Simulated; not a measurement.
**MoW: the effect of target pressure**

Crystal: MoW.

```
W Mo
1.0
     1.57928   -2.23430    0.00000
     1.57928    2.23430    0.00000
     0.00000    0.00000    4.48659
W Mo
1 1
Direct
  0.50000 0.50000 0.50000
  0.00000 0.00000 0.00000
```

The cell comes from a database or a generator and needn't be the stable form of this composition.

Alike in all runs:

```yaml
Program: an electronic-structure code
Task: relaxation of cell and atoms
Functional: PBEsol
Potentials_or_basis: built-in PAW
Cutoff: "420 eV (not typed: the program's choice for these potentials)"
k_mesh: 10 × 10 × 6
Occupations: fermi-dirac, width 0.05 eV
Spin: no spin polarisation
```

Each run relaxes the cell or the atoms first.

One run gave: relaxed volume 14.27 Å³/atom. Which target pressure did it use?
A. 20 GPa
B. 30 GPa
C. 5 GPa
D. 10 GPa
E. 2 GPa

B.

```csv
target pressure,relaxed volume (Å³/atom)
0 GPa,15.52
2 GPa,15.42
5 GPa,15.28
10 GPa,15.05
20 GPa,14.63
30 GPa,14.27
```

Caveats: the plane-wave basis is chosen anew once the cell has moved, so the energies of steps on either side of that aren't comparable; the PAW data sets come from PBE, with cores solved anew for the run's functional, which leaves a small shift of forces and pressure.

Timing: 6 timed runs behind this (PBEsol cell relaxation; inputs of 2 atoms) needed 17 to 18 s of wall time each (median 18 s), on 2 threads of Arm Neoverse V1. Launch command: `dft run input.yaml --threads 2 --pin off --max-ram 5632MiB --backend cpu --events-out ev --progress --plain --runs-dir out`. The hosts were shared with other jobs. The program was a development build.
